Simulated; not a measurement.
# LaC2 (I4/mmm): reference runs, part 2 of 2

The steps go on from the part before.

**5. Single point, PBEsol, 16.27 Å³/atom (volume scaled by 0.96)**

input.yaml

```yaml
crystal:
  lattice:
    - [-1.9404156601, 1.9404156601, 3.2415891505]
    - [1.9404156601, -1.9404156601, 3.2415891505]
    - [1.9404156601, 1.9404156601, -3.2415891505]
  atoms:
    - { symbol: La, position: [0.0, 0.0, 0.0] }
    - { symbol: C, position: [0.597, 0.597, 0.0] }
    - { symbol: C, position: [0.403, 0.403, 0.0] }
hamiltonian:
  xc: pbesol
  pseudopotentials: { kind: paw }
kpoints:
  mp_grid: { grid: [10, 10, 10] }
scf:
  occupations: { method: fermi_dirac, width: 0.05 }
output:
  forces: true
  stress: true
  eigenvalues: true
```

On the command line:

```bash
$ dft run input.yaml --threads 2 --pin off --max-ram 5632MiB --backend cpu --events-out ev --progress --plain --runs-dir out
```

Wall time 2 s (2 threads of Arm Neoverse V2, shared host); peak memory 0.36 GiB.

It converged, with:

```yaml
Free_energy: -6654.9951 eV
Pressure: 4.3 GPa
Largest_force: 2.374 eV/Å
Band_gap_on_the_k_mesh: none (metal or under the smearing width)
```

Caveat: the PAW data sets come from PBE, with cores solved anew for the run's functional, which leaves a small shift of forces and pressure; forces of over 1 eV/Å show positions far from the minimum, so gaps and moduli don't describe the material at rest.

**6. Single point, PBEsol, 16.61 Å³/atom (volume scaled by 0.98)**

Changes to input.yaml since step 5:

```diff
@@ -2,5 +2,5 @@
   lattice:
-    - [-1.9404156601, 1.9404156601, 3.2415891505]
-    - [1.9404156601, -1.9404156601, 3.2415891505]
-    - [1.9404156601, 1.9404156601, -3.2415891505]
+    - [-1.9537982599, 1.9537982599, 3.2639456442]
+    - [1.9537982599, -1.9537982599, 3.2639456442]
+    - [1.9537982599, 1.9537982599, -3.2639456442]
   atoms:
```

Potentials or basis: built-in PAW.

On the command line:

```bash
$ dft run input.yaml --threads 2 --pin off --max-ram 5632MiB --backend cpu --events-out ev --progress --plain --runs-dir out
```

Wall time 2.1 s (2 threads of Arm Neoverse V2, shared host); peak memory 0.37 GiB.

It converged, with:

| Item | Value |
| --- | --- |
| Free energy | -6655.0134 eV |
| Pressure | 1.5 GPa |
| Largest force | 1.819 eV/Å |
| Band gap on the k mesh | none (metal or under the smearing width) |

Caveat: the PAW data sets come from PBE, with cores solved anew for the run's functional, which leaves a small shift of forces and pressure; forces of over 1 eV/Å show positions far from the minimum, so gaps and moduli don't describe the material at rest.

**7. Single point, PBEsol, 16.95 Å³/atom**

Changes to input.yaml since step 6:

```diff
@@ -2,5 +2,5 @@
   lattice:
-    - [-1.9537982599, 1.9537982599, 3.2639456442]
-    - [1.9537982599, -1.9537982599, 3.2639456442]
-    - [1.9537982599, 1.9537982599, -3.2639456442]
+    - [-1.967, 1.967, 3.286]
+    - [1.967, -1.967, 3.286]
+    - [1.967, 1.967, -3.286]
   atoms:
@@ -20 +20,5 @@
   eigenvalues: true
+  write_density: true
+  write_potential: true
+  elf: true
+  volumetric_format: npy
```

On the command line:

```bash
$ dft run input.yaml --threads 2 --pin off --max-ram 5632MiB --backend cpu --events-out ev --progress --plain --runs-dir out
```

Wall time 2.7 s (2 threads of Arm Neoverse V2, shared host); peak memory 0.37 GiB.

Results (log left out):

| Quantity | Value |
| --- | --- |
| Free energy | -6655.0144 eV |
| Pressure | -1.1 GPa |
| Largest force | 1.296 eV/Å |
| Band gap on the k mesh | none (metal or under the smearing width) |

Caveat: the PAW data sets come from PBE, with cores solved anew for the run's functional, which leaves a small shift of forces and pressure; forces of over 1 eV/Å show positions far from the minimum, so gaps and moduli don't describe the material at rest.

**8. Single point, PBEsol, 17.29 Å³/atom (volume scaled by 1.02)**

Changes to input.yaml since step 7:

```diff
@@ -2,5 +2,5 @@
   lattice:
-    - [-1.967, 1.967, 3.286]
-    - [1.967, -1.967, 3.286]
-    - [1.967, 1.967, -3.286]
+    - [-1.9800268697, 1.9800268697, 3.3077622236]
+    - [1.9800268697, -1.9800268697, 3.3077622236]
+    - [1.9800268697, 1.9800268697, -3.3077622236]
   atoms:
@@ -20,5 +20 @@
   eigenvalues: true
-  write_density: true
-  write_potential: true
-  elf: true
-  volumetric_format: npy
```

On the command line:

```bash
$ dft run input.yaml --threads 2 --pin off --max-ram 5632MiB --backend cpu --events-out ev --progress --plain --runs-dir out
```

Wall time 2.1 s (2 threads of Arm Neoverse V2, shared host); peak memory 0.37 GiB.

The run converged. Its results:

| Property | Result |
| --- | --- |
| Free energy | -6654.9999 eV |
| Pressure | -3.4 GPa |
| Largest force | 0.803 eV/Å |
| Band gap on the k mesh | none (metal or under the smearing width) |

Caveat: the PAW data sets come from PBE, with cores solved anew for the run's functional, which leaves a small shift of forces and pressure.

**9. Single point, PBEsol, 17.63 Å³/atom (volume scaled by 1.04)**

Changes to input.yaml since step 8:

```diff
@@ -2,5 +2,5 @@
   lattice:
-    - [-1.9800268697, 1.9800268697, 3.3077622236]
-    - [1.9800268697, -1.9800268697, 3.3077622236]
-    - [1.9800268697, 1.9800268697, -3.3077622236]
+    - [-1.9928845473, 1.9928845473, 3.329241801]
+    - [1.9928845473, -1.9928845473, 3.329241801]
+    - [1.9928845473, 1.9928845473, -3.329241801]
   atoms:
@@ -20 +20,5 @@
   eigenvalues: true
+  write_density: true
+  write_potential: true
+  elf: true
+  volumetric_format: npy
```

Potentials or basis: built-in PAW.

On the command line:

```bash
$ dft run input.yaml --threads 2 --pin off --max-ram 5632MiB --backend cpu --events-out ev --progress --plain --runs-dir out
```

Run time: 2.8 s. Hardware: 2 threads of Arm Neoverse V2, shared host; peak memory 0.37 GiB.

It converged, with:

- Free energy: -6654.9713 eV
- Pressure: -5.5 GPa
- Largest force: 0.338 eV/Å
- Band gap on the k mesh: none (metal or under the smearing width)

Caveat: the PAW data sets come from PBE, with cores solved anew for the run's functional, which leaves a small shift of forces and pressure.

**10. Single point, PBEsol, 17.97 Å³/atom (volume scaled by 1.06)**

input.yaml

```yaml
crystal:
  lattice:
    - [-2.0055784217, 2.0055784217, 3.3504477345]
    - [2.0055784217, -2.0055784217, 3.3504477345]
    - [2.0055784217, 2.0055784217, -3.3504477345]
  atoms:
    - { symbol: La, position: [0.0, 0.0, 0.0] }
    - { symbol: C, position: [0.597, 0.597, 0.0] }
    - { symbol: C, position: [0.403, 0.403, 0.0] }
hamiltonian:
  xc: pbesol
  pseudopotentials: { kind: paw }
kpoints:
  mp_grid: { grid: [10, 10, 10] }
scf:
  occupations: { method: fermi_dirac, width: 0.05 }
output:
  forces: true
  stress: true
  eigenvalues: true
```

On the command line:

```bash
$ dft run input.yaml --threads 2 --pin off --max-ram 5632MiB --backend cpu --events-out ev --progress --plain --runs-dir out
```

Wall time 2.2 s (2 threads of Arm Neoverse V2, shared host); peak memory 0.37 GiB.

The run converged. Its results:

```
Free energy            : -6654.9300 eV
Pressure               : -7.4 GPa
Largest force          : 0.102 eV/Å
Band gap on the k mesh : none (metal or under the smearing width)
```

Caveat: the PAW data sets come from PBE, with cores solved anew for the run's functional, which leaves a small shift of forces and pressure.

**11. Equation of state, PBEsol**

This step only gathers the single runs of the series.

What came out:

| Quantity | Value |
| --- | --- |
| Equilibrium volume | 16.80 Å³/atom |
| Bulk modulus at fixed shape and positions | 127 GPa |
| Pressure derivative of the bulk modulus | 4.1 |

Energy against volume, from the lowest point:
```
volume (Å³/atom)  energy (meV/atom)
          15.935              18.86
          16.274               6.43
          16.613               0.33
          16.952               0.00
          17.291               4.84
          17.630              14.37
          17.969              28.12
```

Caveat: the cell was scaled at fixed shape and fractional positions, which overstates the stiffness of a crystal with free parameters, most of all of layers and chains.

**12. The runs side by side**

| task | cell | gap on the mesh (eV) | pressure (GPa) | largest force (eV/Å) |
| --- | --- | --- | --- | --- |
| single point | as given | none | -1.1 | 1.30 |
| single point | atoms moved at random, drawn with an rms of 0.05 Å | none | -2.1 | 0.50 |
| equation of state | as given | - | - | - |

Alike in all rows: level PBEsol; potentials or basis built-in PAW; no spin polarisation; k mesh 10 × 10 × 10; cutoff (eV) 420; smearing fermi-dirac 0.05 eV.

Caveats: the PAW data sets come from PBE, with cores solved anew for the run's functional, which leaves a small shift of forces and pressure (some runs); forces of over 1 eV/Å show positions far from the minimum, so gaps and moduli don't describe the material at rest (some runs); the cell was scaled at fixed shape and fractional positions, which overstates the stiffness of a crystal with free parameters, most of all of layers and chains (some runs).

Total energies depend on the potentials used, so only differences within one code and one set of settings carry meaning.
